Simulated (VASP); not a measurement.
# LaCuSb2 (P4/nmm) in VASP: notebook

One crystal, LaCuSb2, is run at these levels: PBE, PBEsol, LDA; tasks: relaxation of cell and atoms.

Everything below comes from runs of VASP 6.6.1. Logs are shortened: lines on timing, memory, paths and dates and some standing lists are left out, and cuts for length are marked.

## 1. The structure

It takes space group P4/nmm (No. 129, tetragonal). The conventional cell has a = 4.397 Å, b = 4.397 Å, c = 10.379 Å, α = 90.00°, β = 90.00°, γ = 90.00°. Around La (site symmetry 4mm) lie 8 Sb at 3.30 to 3.40 Å and 4 Cu at 3.41 Å. Cu (site symmetry -4m2) has 4 Sb at 2.65 Å as nearest neighbours. Sb (site symmetry -4m2) is surrounded by 4 Sb at 3.11 Å and 4 La at 3.40 Å. Around Sb (site symmetry 4mm) lie 4 Cu at 2.65 Å.

The cell is a database's computed one.

## 2. Relaxation of cell and atoms, PBE

INCAR reads:

```
PREC = Accurate
ENCUT = 300
EDIFF = 1E-6
ISMEAR = 1
SIGMA = 0.1
LREAL = False
LASPH = True
NELM = 80
ALGO = Normal
ISIF = 3
LWAVE = False
LCHARG = False
GGA = PE
IBRION = 2
NSW = 90
EDIFFG = -0.01
KPAR = 2
```

KPOINTS reads:

```
Automatic mesh
0
Gamma
  4 4 2
```

POSCAR reads:

```
LaCuSb2
1.0
    4.3965481000      0.0000000000      0.0000000000
    0.0000000000      4.3965481000      0.0000000000
    0.0000000000      0.0000000000     10.3794863900
La Cu Sb
2 2 4
Direct
    0.0000000000      0.5000000000      0.7507142700
    0.5000000000      0.0000000000      0.2492857300
    0.5000000000      0.5000000000      0.5000000000
    0.0000000000      0.0000000000      0.5000000000
    0.5000000000      0.5000000000      0.0000000000
    0.0000000000      0.0000000000      0.0000000000
    0.0000000000      0.5000000000      0.3566430200
    0.5000000000      0.0000000000      0.6433569800
```

Potentials or basis: VASP PAW PBE potentials, release 64 (La, Cu, Sb).

Started as:

```bash
$ cat potpaw_PBE.64/La/POTCAR potpaw_PBE.64/Cu/POTCAR potpaw_PBE.64/Sb/POTCAR > POTCAR
$ mpirun -np 2 vasp_std > vasp.out
```

OUTCAR:

```text
PREC = Accurate
   ENCUT = 300
   EDIFF = 1E-6
   ISMEAR = 1
   LREAL = False
   LASPH = True
   NELM = 80
   ISIF = 3
   GGA = PE
   IBRION = 2
   NSW = 90
   EDIFFG = -0.01

 ion  position               nearest neighbor table
   1  0.000  0.500  0.751-   8 3.30   8 3.30   8 3.30   8 3.30   6 3.40   5 3.40   5 3.40   6 3.40

   2  0.500  0.000  0.249-   7 3.30   7 3.30   7 3.30   7 3.30   6 3.40   6 3.40   5 3.40   5 3.40

   3  0.500  0.500  0.500-   7 2.65   8 2.65   8 2.65   7 2.65
   4  0.000  0.000  0.500-   7 2.65   8 2.65   7 2.65   8 2.65
   5  0.500  0.500  0.000-   6 3.11   6 3.11   6 3.11   6 3.11   2 3.40   1 3.40   1 3.40   2 3.40

   6  0.000  0.000  0.000-   5 3.11   5 3.11   5 3.11   5 3.11   2 3.40   2 3.40   1 3.40   1 3.40

   7  0.000  0.500  0.357-   3 2.65   4 2.65   4 2.65   3 2.65   2 3.30   2 3.30   2 3.30   2 3.30

   8  0.500  0.000  0.643-   3 2.65   4 2.65   3 2.65   4 2.65   1 3.30   1 3.30   1 3.30   1 3.30

  LATTYP: Found a simple tetragonal cell.
 ALAT       =     4.3965481000
 C/A-ratio  =     2.3608263014

  Lattice vectors:

 A1 = (   4.3965481000,   0.0000000000,   0.0000000000)
 A2 = (   0.0000000000,   4.3965481000,   0.0000000000)
 A3 = (   0.0000000000,   0.0000000000,  10.3794863900)

Analysis of symmetry for initial positions (statically):
=====================================================================
 Subroutine PRICEL returns:
 Original cell was already a primitive cell.

 Routine SETGRP: Setting up the symmetry group for a
 simple tetragonal supercell.

 Subroutine GETGRP returns: Found 16 space group operations
 (whereof  8 operations were pure point group operations)
 out of a pool of 16 trial point group operations.

The static configuration has the point symmetry D_2d.
 The point group associated with its full space group is D_4h.

Analysis of symmetry for dynamics (positions and initial velocities):
=====================================================================
 Subroutine PRICEL returns:
 Original cell was already a primitive cell.

 Routine SETGRP: Setting up the symmetry group for a
 simple tetragonal supercell.

 Subroutine GETGRP returns: Found 16 space group operations
 (whereof  8 operations were pure point group operations)
 out of a pool of 16 trial point group operations.

The dynamic configuration has the point symmetry D_2d.
 The point group associated with its full space group is D_4h.

 Subroutine INISYM returns: Found 16 space group operations
 (whereof  8 operations are pure point group operations),
 and found     1 'primitive' translations

----------------------------------------------------------------------------------------

                                     Primitive cell

  volume of cell :     200.6317

  direct lattice vectors                    reciprocal lattice vectors
     4.396548100  0.000000000  0.000000000     0.227451168  0.000000000  0.000000000
     0.000000000  4.396548100  0.000000000     0.000000000  0.227451168  0.000000000
     0.000000000  0.000000000 10.379486390     0.000000000  0.000000000  0.096343881

  length of vectors
     4.396548100  4.396548100 10.379486390     0.227451168  0.227451168  0.096343881

  position of ions in fractional coordinates (direct lattice)
     0.000000000  0.500000000  0.750714270
     0.500000000  0.000000000  0.249285730
     0.500000000  0.500000000  0.500000000
     0.000000000  0.000000000  0.500000000
     0.500000000  0.500000000  0.000000000
     0.000000000  0.000000000  0.000000000
     0.000000000  0.500000000  0.356643020
     0.500000000  0.000000000  0.643356980

  ion indices of the primitive-cell ions
   primitive index   ion index
                 1           1
                 2           2
                 3           3
                 4           4
                 5           5
                 6           6
                 7           7
                 8           8

----------------------------------------------------------------------------------------

 KPOINTS: Automatic mesh

Automatic generation of k-mesh.
 Grid dimensions read from file:
 generate k-points for:    4    4    2

 Generating k-lattice:

  Cartesian coordinates                     Fractional coordinates (reciprocal lattice)
     0.056862792  0.000000000  0.000000000     0.250000000  0.000000000  0.000000000
     0.000000000  0.056862792  0.000000000     0.000000000  0.250000000  0.000000000
     0.000000000  0.000000000  0.048171940     0.000000000  0.000000000  0.500000000

  Length of vectors
     0.056862792  0.056862792  0.048171940

  Shift w.r.t. Gamma in fractional coordinates (k-lattice)
     0.000000000  0.000000000  0.000000000

 Subroutine IBZKPT returns following result:
 ===========================================

 Found     12 irreducible k-points:

 Following reciprocal coordinates:
            Coordinates               Weight
  0.000000  0.000000  0.000000      1.000000
  0.250000  0.000000  0.000000      4.000000
  0.500000  0.000000  0.000000      2.000000
  0.250000  0.250000  0.000000      4.000000
  0.500000  0.250000  0.000000      4.000000
  0.500000  0.500000  0.000000      1.000000
  0.000000  0.000000  0.500000      1.000000
  0.250000  0.000000  0.500000      4.000000
  0.500000  0.000000  0.500000      2.000000
  0.250000  0.250000  0.500000      4.000000
  0.500000  0.250000  0.500000      4.000000
  0.500000  0.500000  0.500000      1.000000
   k-points           NKPTS =     12   k-points in BZ     NKDIM =     12   number of bands    NBANDS=     38
   number of dos      NEDOS =    301   number of ions     NIONS =      8
   total plane-waves  NPLWV =  47040
   dimension x,y,z NGX =    28 NGY =   28 NGZ =   60
   dimension x,y,z NGXF=    56 NGYF=   56 NGZF=  120
   ions per type =               2   2   4
   NGX,Y,Z   is equivalent  to a cutoff of  10.59, 10.59,  9.61 a.u.
   NGXF,Y,Z  is equivalent  to a cutoff of  21.18, 21.18, 19.22 a.u.
 SYSTEM =  unknown system
   PREC   = accura    normal or accurate (medium, high low for compatibility)
   ISTART =      0    job   : 0-new  1-cont  2-samecut
   ICHARG =      2    charge: 1-file 2-atom 10-const
   ISPIN  =      1    spin polarized calculation?
   LNONCOLLINEAR =      F non collinear calculations
   LSORBIT =      F    spin-orbit coupling
   LASPH  =      T    aspherical Exc in radial PAW
   ENCUT  =  300.0 eV  22.05 Ry    4.70 a.u.   6.21  6.21 14.66*2*pi/ulx,y,z
   NELM   =     80;   NELMIN=  2; NELMDL= -5     # of ELM steps
   EDIFF  = 0.1E-05   stopping-criterion for ELM
   LREAL  =      F    real-space projection
   EDIFFG = -.1E-01   stopping-criterion for IOM
   NSW    =     90    number of steps for IOM
   IBRION =      2    ionic relax: 0-MD 1-quasi-New 2-CG
   NFREE  =      1    steps in history (QN), initial steepest desc. (CG)
   ISIF   =      3    stress and relaxation
   ISYM   =      2    0-nonsym 1-usesym 2-fastsym
   POTIM  = 0.5000    time-step for ionic-motion
   TEBEG  =    0.0;   TEEND  =   0.0 temperature during run
   PSTRESS=    0.0 pullay stress
   NELECT =      64.0000    total number of electrons
   NUPDOWN=      -1.0000    fix difference up-down
   EMIN   =  10.00;   EMAX   =-10.00  energy-range for DOS
   EFERMI =   0.00;   METHOD = LEGACY
   ISMEAR =     1;   SIGMA  =   0.10  broadening in eV -4-tet -1-fermi 0-gaus
   EFERMI_NEDOS =   21; number of points for ismear=-14 and -15
   IALGO  =     38    algorithm
   IMIX   =      4    mixing-type and parameters
     AMIX     =   0.40;   BMIX     =  1.00
     AMIX_MAG =   1.60;   BMIX_MAG =  1.00
  volume/ion in A,a.u.               =      25.08       169.24
  Fermi-wavevector in a.u.,A,eV,Ry     =   1.118583  2.113816 17.023997  1.251229
  Thomas-Fermi vector in A             =   2.255216
   LORBIT       =      0    0 simple, 1 ext, 2 COOP (PROOUT), +10 PAW based schemes
   GGA     = PE    functional components
   LHFCALC =     F    Hartree Fock is set to
   AEXX    =    0.0000 exact exchange contribution
   IVDW    =     0    specifies the selected vdW correction
   LEPSILON=     F    determine dielectric tensor
   LRPA    =     F    only Hartree local field effects (RPA)
 conjugate gradient relaxation of ions
 non-spin polarized calculation
 Methfessel and Paxton  Order N= 1 SIGMA  =   0.10
  energy-cutoff  :      300.00
  volume of cell :      200.63
 maximum number of plane-waves:      2384
 NGX is ok and might be reduce to    28
   NGX = 13   NGY = 13   NGZ = 29

--------------------------------------- Ionic step        1  -------------------------------------------

 number of electron      64.0000010 magnetization

 Free energy of the ion-electron system (eV)
  ---------------------------------------------------
  ext. energy  EPLUGINS =         0.00000000
  ---------------------------------------------------
  free energy    TOTEN  =       -39.72821623 eV

  energy without entropy =      -39.72369458  energy(sigma->0) =      -39.72670902

------------------------ aborting loop because EDIFF is reached ----------------------------------------

  FORCE on cell =-STRESS in cart. coord.  units (eV):
  Direction    XX          YY          ZZ          XY          YZ          ZX
  --------------------------------------------------------------------------------------
  -------------------------------------------------------------------------------------
  Total       -0.1083240     -0.1083240      0.2005380      0.0000000      0.0000000      0.0000000
  in kB       -0.8650387     -0.8650387      1.6014291      0.0000000      0.0000000      0.0000000
  external PRESSURE =      -0.0428828 kB  Pullay stress =       0.0000000 kB

 VOLUME and BASIS-vectors are now :
 -----------------------------------------------------------------------------
  energy-cutoff  :      300.00
  volume of cell :      200.63
      direct lattice vectors                 reciprocal lattice vectors
     4.396548100  0.000000000  0.000000000     0.227451168  0.000000000  0.000000000
     0.000000000  4.396548100  0.000000000     0.000000000  0.227451168  0.000000000
     0.000000000  0.000000000 10.379486390     0.000000000  0.000000000  0.096343881
[... 295 lines left out ...]
 POSITION                                       TOTAL-FORCE (eV/Angst)
 -----------------------------------------------------------------------------------
      0.00000      2.19707      7.74694        -0.000000      0.000000     -0.010980
      2.19707      0.00000      2.60215        -0.000000     -0.000000      0.010980
      2.19707      2.19707      5.17454         0.000000      0.000000      0.000000
      0.00000      0.00000      5.17454        -0.000000      0.000000      0.000000
      2.19707      2.19707      0.00000        -0.000000      0.000000      0.000000
      0.00000      0.00000      0.00000        -0.000000     -0.000000      0.000000
      0.00000      2.19707      3.63730        -0.000000     -0.000000     -0.004765
      2.19707      0.00000      6.71179        -0.000000     -0.000000      0.004765
 -----------------------------------------------------------------------------------
    total drift:                                0.000000     -0.000000      0.000000

  FREE ENERGIE OF THE ION-ELECTRON SYSTEM (eV)
  ---------------------------------------------------
  free  energy   TOTEN  =       -39.7512217025 eV

  energy  without entropy=      -39.7482922042  energy(sigma->0) =      -39.75024520

--------------------------------------- Ionic step        9  -------------------------------------------

 number of electron      64.0000032 magnetization

 Free energy of the ion-electron system (eV)
  ---------------------------------------------------
  ext. energy  EPLUGINS =         0.00000000
  ---------------------------------------------------
  free energy    TOTEN  =       -39.75122143 eV

  energy without entropy =      -39.74830741  energy(sigma->0) =      -39.75025009

 E-fermi :   8.2587     XC(G=0): -10.3322

 val. band max:        8.1175527697   @ k =   0.0000   0.0000   0.5000
 cond. band min:       8.2636384779   @ k =   0.2500   0.0000   0.0000
 fundamental gap:      0.1460857081
 Fermi energy:         8.2586724810

 k-point     1 :       0.0000    0.0000    0.0000
  band No.  band energies     occupation
      1     -24.4414      2.00000
      2     -24.4404      2.00000
      3      -8.3736      2.00000
      4      -8.2660      2.00000
      5      -8.1311      2.00000
      6      -8.1311      2.00000
[... 503 lines left out ...]
 POSITION                                       TOTAL-FORCE (eV/Angst)
 -----------------------------------------------------------------------------------
      0.00000      2.19698      7.74733        -0.000000     -0.000000     -0.009425
      2.19698      0.00000      2.60230        -0.000000      0.000000      0.009425
      2.19698      2.19698      5.17481         0.000000     -0.000000     -0.000000
      0.00000      0.00000      5.17481        -0.000000      0.000000     -0.000000
      2.19698      2.19698      0.00000        -0.000000      0.000000     -0.000000
      0.00000      0.00000      0.00000        -0.000000     -0.000000     -0.000000
      0.00000      2.19698      3.63757        -0.000000     -0.000000     -0.005111
      2.19698      0.00000      6.71205        -0.000000     -0.000000      0.005111
 -----------------------------------------------------------------------------------
    total drift:                                0.000000     -0.000000      0.000000

  FREE ENERGIE OF THE ION-ELECTRON SYSTEM (eV)
  ---------------------------------------------------
  free  energy   TOTEN  =       -39.7512214287 eV

  energy  without entropy=      -39.7483074054  energy(sigma->0) =      -39.75025009

 reached required accuracy - stopping structural energy minimisation
```

Run time: 2.3 min. Hardware: 2 MPI ranks of Intel Xeon 6975P-C (Granite Rapids), shared host; peak memory 0.22 GiB.

These settings aren't checked as converged: the numbers below hold their error.

What came out:

```
Free energy                            : -39.7512 eV
Relaxed volume                         : 24.98 Å³/atom
Relaxed cell                           : a = 4.394 Å, b = 4.394 Å, c = 10.350 Å, α = 90.00°, β = 90.00°, γ = 90.00°
Space group after relaxing (to 0.05 Å) : P4/nmm (No. 129)
Energy gained by relaxing              : 2.9 meV/atom
Ionic steps                            : 9
Largest force after relaxing           : 0.009 eV/Å
Band gap on the k mesh                 : none (metal or under the smearing width)
```

Caveat: the cutoff is under 1.25 times the usual one of these potentials, so pressure, stress and relaxed cells hold a basis-set (Pulay) error.

## 3. Relaxation of cell and atoms, PBE

This run uses another cell than the first one, of 24.98 Å³/atom, 0.996 times its volume.

INCAR, as its differences from that of step 2:

```diff
@@ -2,3 +2,3 @@
 ENCUT = 300
-EDIFF = 1E-6
+EDIFF = 1E-7
 ISMEAR = 1
@@ -15,3 +15,3 @@
 NSW = 90
-EDIFFG = -0.01
+EDIFFG = -0.005
 KPAR = 2
```

KPOINTS is that of step 2.

POSCAR reads:

```
LaCuSb2                                 
1.0
    4.3939503469      0.0000000000      0.0000000000
    0.0000000000      4.3939503469      0.0000000000
    0.0000000000      0.0000000000     10.3496297048
  La              Cu              Sb            
     2     2     4
Direct
     0.0000000000000000    0.5000000000000000    0.7485610910148339
     0.5000000000000000    0.0000000000000000    0.2514389089851662
     0.5000000000000000    0.5000000000000000    0.5000000000000000
     0.0000000000000000    0.0000000000000000    0.5000000000000000
     0.5000000000000000    0.5000000000000000    0.0000000000000000
     0.0000000000000000    0.0000000000000000    0.0000000000000000
     0.0000000000000000    0.5000000000000000    0.3514690709422755
     0.5000000000000000    0.0000000000000000    0.6485309290577245
```

Potentials or basis: VASP PAW PBE potentials, release 64 (La, Cu, Sb).

Started as:

```bash
$ cat potpaw_PBE.64/La/POTCAR potpaw_PBE.64/Cu/POTCAR potpaw_PBE.64/Sb/POTCAR > POTCAR
$ mpirun -np 2 vasp_std > vasp.out
```

Run time: 78 s. Hardware: 2 MPI ranks of Intel Xeon 6975P-C (Granite Rapids), shared host; peak memory 0.22 GiB.

The run converged, but some of its settings lie outside the range that counts as converged, so its numbers aren't taken as properties of the crystal.

What came out:

| Item | Value |
| --- | --- |
| Free energy | -39.7491 eV |
| Relaxed volume | 24.97 Å³/atom |
| Relaxed cell | a = 4.394 Å, b = 4.394 Å, c = 10.344 Å, α = 90.00°, β = 90.00°, γ = 90.00° |
| Space group after relaxing (to 0.05 Å) | P4/nmm (No. 129) |
| Energy gained by relaxing | 0.0 meV/atom |
| Ionic steps | 5 |
| Band gap on the k mesh | none (metal or under the smearing width) |

Caveat: the cutoff is under 1.25 times the usual one of these potentials, so pressure, stress and relaxed cells hold a basis-set (Pulay) error.

(Continued in part 2 of 2.)
